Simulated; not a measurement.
MgBr2: the effect of target pressure

MgBr2:

```
Br Mg
1.0
     3.81000    0.00000    0.00000
    -1.90500    3.29956    0.00000
     0.00000    0.00000    6.26000
Br Mg
2 1
Cartesian
  1.9050 1.0999 4.6950
  0.0000 2.1997 1.5650
  0.0000 0.0000 0.0000
```

Alike in all runs:

| Property | Result |
| --- | --- |
| Program | unnamed code |
| Task | relaxation of cell and atoms |
| Functional | PBEsol |
| Potentials or basis | all-electron LAPW, scalar-relativistic |
| Basis error allowed | 0.002 eV/atom |
| k mesh | 8 × 8 × 5 |
| Occupations | fermi-dirac, width 0.05 eV |
| Spin | no spin polarisation |

Each run relaxes the cell or the atoms first.

```csv
target pressure,relaxed volume (Å³/atom),gap on the mesh (eV)
0 GPa,27.81,4.42
5 GPa,?,?
10 GPa,20.81,4.65
20 GPa,18.64,4.74
30 GPa,17.25,4.45
```

Question: What does the run with target pressure 5 GPa give?

Answer: Relaxed volume 22.63 Å³/atom; gap on the mesh 4.39 eV.

Worked out: In Murnaghan's law V^(-B') rises as a straight line in P. The other rows fit best with B' = 4.9, V0 = 27.87 Å³/atom and B0 = 16 GPa, which gives 22.98 Å³/atom at 5 GPa, against the run's 22.63. A parabola through the other rows of the gap on the mesh, of slope 0.0278 eV per GPa there, gives 4.58 eV, against the run's 4.39.

Caveats: an odd mesh through Γ misses points on the zone boundary, where band edges often lie; this functional lacks dispersion, which binds the layers, so the pressure and a relaxed spacing across them are unreliable; the volume moved by over 15 % (some runs).

Run times: 5 timed runs behind this (PBEsol cell relaxation; inputs of 3 atoms) took 58 to 74 s of wall time each (median 61 s), on 2 threads of Intel Xeon at 2.5 GHz (Skylake/Cascade Lake). Launch command: `dft run input.yaml --threads 2 --pin off --max-ram 8192MiB --backend cpu --events-out ev --progress --plain --runs-dir out`. The hosts were shared, and the program was a development build.
